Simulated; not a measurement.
Crystal: MnAlGe.

```
CELL_PARAMETERS angstrom
3.91400 0.00000 0.00000
0.00000 3.91400 0.00000
0.00000 0.00000 5.93300
ATOMIC_POSITIONS crystal
Ge 0.00000 0.50000 0.72000
Ge 0.50000 0.00000 0.28000
Mn 0.50000 0.50000 0.00000
Mn 0.00000 0.00000 0.00000
Al 0.00000 0.50000 0.27300
Al 0.50000 0.00000 0.72700
```

| Property | Result |
| --- | --- |
| Program | unnamed code |
| Task | relaxation of cell and atoms |
| Functional | r2SCAN |
| Potentials or basis | built-in PAW |
| Cutoff | 500 eV (not typed: the program's choice for these potentials) |
| k mesh | 7 × 7 × 5 |
| Occupations | fermi-dirac, width 0.05 eV |
| Spin | collinear spin, ferromagnetic start |
| Starting moments | [0.0, 0.0, 4.0, 4.0, 0.0, 0.0] μB |

At the start: volume 15.15 Å³/atom.

Question: Where does the relaxation end?

Answer: It ends after 6 steps and the volume is 14.87 Å³/atom (-1.8 %); space group P4/nmm (No. 129, to 0.05 Å); moment 4.82 μB per cell.

Step by step:
| step | energy change (eV) | largest force (eV/Å) | volume (Å³) |
| --- | --- | --- | --- |
| 1 | 0.0000 | 1.4299 | 90.89 |
| 2 | -0.1980 | 0.5344 | 87.43 |
| 3 | -0.2449 | 0.0865 | 89.66 |
| 4 | -0.2466 | 0.0106 | 89.31 |
| 5 | -0.2467 | 0.0008 | 89.22 |
| 6 | -0.2462 | 0.0008 | 89.22 |

Final structure:
```xyz
6
Lattice="3.8608 0.0000 0.0000 0.0000 3.8608 0.0000 0.0000 0.0000 5.9858" Properties=species:S:1:pos:R:3 pbc="T T T"
Ge    0.0000    1.9304    4.2991
Ge    1.9304    0.0000    1.6867
Mn    1.9304    1.9304    0.0000
Mn    0.0000    0.0000    0.0000
Al    0.0000    1.9304    1.7958
Al    1.9304    0.0000    4.1900
```

Caveat: the magnetic or orbital state may not be the lowest; the plane-wave basis is chosen anew once the cell has moved, so the energies of steps on either side of that aren't comparable; the PAW data sets come from PBE, with cores solved anew for the run's functional, which leaves a small shift of forces and pressure.

The r2SCAN cell relaxation behind this (6 atoms in its input) needed 2.5 min of wall time on 2 threads of Arm Neoverse V2, with a peak memory of 0.73 GiB. Launch command: `dft run input.yaml --threads 2 --pin off --max-ram 5632MiB --backend cpu --events-out ev --progress --plain --runs-dir out`. The host was shared with other jobs. The program was a development build.
